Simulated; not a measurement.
**ZrBrN: levels along high-symmetry lines**

```
Zr Br N
1.0
     3.58100    0.00000    0.00000
     0.00000    4.11600    0.00000
     0.00000    0.00000    8.70100
Zr Br N
2 2 2
Direct
  0.00000 0.50000 0.09500
  0.50000 0.00000 0.90500
  0.50000 0.50000 0.35000
  0.00000 0.00000 0.65000
  0.50000 0.50000 0.96500
  0.00000 0.00000 0.03500
```

Atom numbers follow the list: Zr1, Zr2, Br3, Br4, N5, N6.

The geometry is COD entry 1537487, unchecked; take it as a test cell.

Method: DFT, PBE, all-electron LAPW, scalar-relativistic.

Sampling and basis: a Γ-centred 6×5×3 k mesh, Fermi–Dirac smearing of 0.01 eV, basis error target 1 meV/atom, no spin polarisation.

Points in fractions of the reciprocal vectors of this cell: Γ (0, 0, 0), X (0.5, 0, 0), S (0.5, 0.5, 0), Y (0, 0.5, 0), Z (0, 0, 0.5), U (0.5, 0, 0.5), R (0.5, 0.5, 0.5), T (0, 0.5, 0.5). The path joins them by straight lines in the order Γ–X–S–Y–Γ–Z–U–R–T; legs that retrace an earlier one aren't tabulated. Energies are in eV from the top of the valence band.

Q: Is there a gap, and where are the band edges?

A: 1.61 eV, direct at Γ.

Q: List the levels between -5 and 5 eV at the symmetry points.

A: 
Γ: -4.23, -3.51, -3.42, -3.37, -2.18, -2.12, -1.14, -1.12, -0.79, -0.59, -0.03, 0.00, 1.61, 3.62, 3.77, 4.11, 4.63
X: -3.33 (×2), -2.93 (×2), -2.91 (×2), -1.84 (×2), -1.09 (×2), -0.44 (×2), 3.48 (×2), 3.86 (×2), 4.46 (×2), 5.00 (×2)
S: -4.65 (×2), -3.04 (×2), -2.30 (×2), -2.11 (×2), -1.55 (×2), -1.26 (×2), 3.13 (×2), 3.60 (×2), 4.93 (×2)
Y: -3.76 (×2), -3.59 (×2), -3.40 (×2), -1.84 (×2), -1.50 (×2), -0.35 (×2), 3.10 (×2), 4.28 (×2), 4.31 (×2)
Z: -4.34, -3.51, -3.42, -3.15, -2.15, -2.11, -1.41, -1.25, -0.59, -0.33, -0.27, -0.08, 1.61, 3.68, 3.72, 3.99, 4.63
U: -3.47 (×2), -2.93 (×2), -2.66 (×2), -1.94 (×2), -1.09 (×2), -0.43 (×2), 3.26 (×2), 3.86 (×2), 4.45 (×2)
R: -4.64 (×2), -2.99 (×2), -2.48 (×2), -2.06 (×2), -1.62 (×2), -1.12 (×2), 3.24 (×2), 3.57 (×2)
T: -3.73 (×2), -3.43 (×2), -3.40 (×2), -2.57 (×2), -0.86 (×2), -0.35 (×2), 3.15 (×2), 4.01 (×2), 4.27 (×2)

Timing: the run behind this (6 atoms in its input) needed 1.8 min of wall time on 2 threads (processor not recorded). The program was a development build.
